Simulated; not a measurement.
**ZrO2: random displacements**

Level of theory: DFT PBE, scalar-relativistic, plane waves, PAW. The runs took a 420 eV cutoff, a Γ-centred 6×6×4 mesh and Gaussian smearing (0.05 eV). No spin polarisation. Energies are free energies at this smearing, counted from the undisturbed cell; pressure is positive in compression.

The undisturbed cell (relaxed at this level; this form isn't the usual structure):

```yaml
crystal:
  lattice:
    - [3.62107, 0.00000, 0.00000]
    - [0.00000, 3.62107, 0.00000]
    - [0.00000, 0.00000, 5.28246]
  atoms:
    - { symbol: Zr, position: [0.00000, 0.00000, 0.00000] }
    - { symbol: Zr, position: [0.50000, 0.50000, 0.50000] }
    - { symbol: O, position: [0.00000, 0.50000, 0.19279] }
    - { symbol: O, position: [0.00000, 0.50000, 0.69279] }
    - { symbol: O, position: [0.50000, 0.00000, 0.30721] }
    - { symbol: O, position: [0.50000, 0.00000, 0.80721] }
```

The atoms are displaced (Å, in the unstrained cell):

```csv
atom,ux,uy,uz
Zr1,0.188,-0.071,-0.068
Zr2,-0.099,-0.078,0.086
O3,-0.083,-0.060,0.039
O4,0.044,0.075,-0.075
O5,0.000,0.083,-0.184
O6,-0.050,0.051,0.203
```

The cell is not strained.

(1) What are the energy change, the stress and the forces?

## Answers

(1) ΔE = 373.0 meV/atom; stress (xx, yy, zz, yz, xz, xy; compression positive) (36.75, -4.63, 7.79, 0.63, -15.49, 0.76) GPa; gap on the mesh 3.01 eV.
```
atom Fx (eV/Å) Fy Fz
 Zr1      -6.45  -0.40   6.15
 Zr2       2.40  -0.13  -5.03
  O3       1.06   0.91  -0.96
  O4      -2.53   0.09   1.99
  O5      -0.83  -1.14   4.04
  O6       6.35   0.67  -6.18
```

Cost: 1 run of about 0.26 core-minutes, on Arm Neoverse V1 (shared hosts).